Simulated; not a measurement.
**Structures of SnP₃: which is lowest?**

Plane-wave DFT with scalar-relativistic PAW potentials, cutoff 420 eV, Γ-centred meshes chosen by cell and gap, Gaussian smearing with energies taken to zero width. Every cell was relaxed (cell and atoms) in a run of its own, within the symmetry of its start. Functional: PBE.

Relaxed structures (starts from databases or built by putting these elements on another compound's sites):
A. R-3m, 8 atoms in the computed cell, a = 7.443 Å, c = 10.826 Å; sites (symmetry × multiplicity) Sn 3m × 6, P .m × 18; start: database
B. P6_3/mmc, 8 atoms in the computed cell, a = 7.317 Å, c = 3.302 Å; sites (symmetry × multiplicity) Sn -6m2 × 2, P mm2 × 6; start: built

**Question.** Rank them by energy. Could pressure change the order?

**Answer.**
| structure | group | E − E(lowest) (meV/atom) | V (Å³/atom) | gap on mesh (eV) |
| --- | --- | --- | --- | --- |
| A | R-3m | 0.0 | 21.64 | 0.00 |
| B | P6_3/mmc | 329 | 19.14 | 0.00 |

A is lowest, 329 meV/atom under B. B is denser by 2.50 Å³/atom, so pressure favours it: ΔE/ΔV, with ΔE in eV and 1 eV/Å³ = 160.2 GPa, gives about 21 GPa for equal enthalpy if both cells were rigid; at such pressures compression changes ΔV much, so this is a scale only. Other structures may lie lower than all of these, and vibrations aren't counted.

Cost: of two timed runs behind this (PBE cell relaxation; inputs of 8 atoms), the shorter needed 30 s of wall time and the longer 54 s, on 1 to 4 threads of Arm Neoverse V1 (where recorded). Some hosts were shared, and the program was a development build.
